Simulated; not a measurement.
**Property card for KMnF3**

These are results of an electronic-structure code, DFT PBE, scalar-relativistic, plane waves, PAW, not measurements.

Settings: cutoff 420 eV, Γ-centred mesh 6×6×6 on the computed 5-atom cell, Gaussian smearing of 0.02 eV; collinear spin from starting moments 0 4.62 0 0 0 μB.

The structure is relaxed at this level of theory with its symmetry kept.

The structure is cubic, space group Pm-3m (No. 221). The conventional cell has a = 4.252 Å, b = 4.252 Å, c = 4.252 Å, α = 90.00°, β = 90.00°, γ = 90.00°. K (site symmetry m-3m) has 12 F at 3.01 Å as nearest neighbours. Mn (site symmetry m-3m) has 6 F at 2.13 Å as nearest neighbours. Around F (site symmetry 4/mmm) lie 2 Mn at 2.13 Å.

```
Volume per atom                                                   : 103.8 bohr³
Formation energy from the elements' standard states (uncorrected) : -2.548 eV/atom
Kohn–Sham band gap                                                : 1.33 eV
Löwdin character of the top 1 eV of the valence band              : Mn 3d 73 %, F 2p 24 %
Löwdin character of the lowest 1 eV of the conduction band        : Mn 3d 92 % (semilocal functionals without a Hubbard U place empty 3d levels too low)
Bader charges (e)                                                 : K (1 in the cell) 0.89, Mn (1 in the cell) 1.57, F (3 in the cell) -0.82
Total moment                                                      : 5.00 μB per cell
Site moments (μB; atoms counted from 1 over the whole cell)       : Mn (atom 2) 4.20, F (atom 3) 0.07, F (atom 4) 0.07, F (atom 5) 0.07
```

The cell holds one magnetic atom, so it can only be ferromagnetic; an antiferromagnetic order may lie lower.

Only this magnetic start was tried.

Symmetry holds off the tilts and polar distortions that many cubic perovskites undergo.

Cost: 4 timed runs behind this took 3.8 to 96 s of wall time each, on 1 to 10 threads of Intel Xeon 6975P-C (Granite Rapids) or Intel Xeon Platinum 8259CL (Skylake/Cascade Lake), where recorded. Launch command of the longest: `dft run input.yaml --threads 10 --pin off --max-ram 40960MiB --backend cpu --events-out ev --progress --plain --runs-dir out`. Some hosts were shared, and the program was a development build.
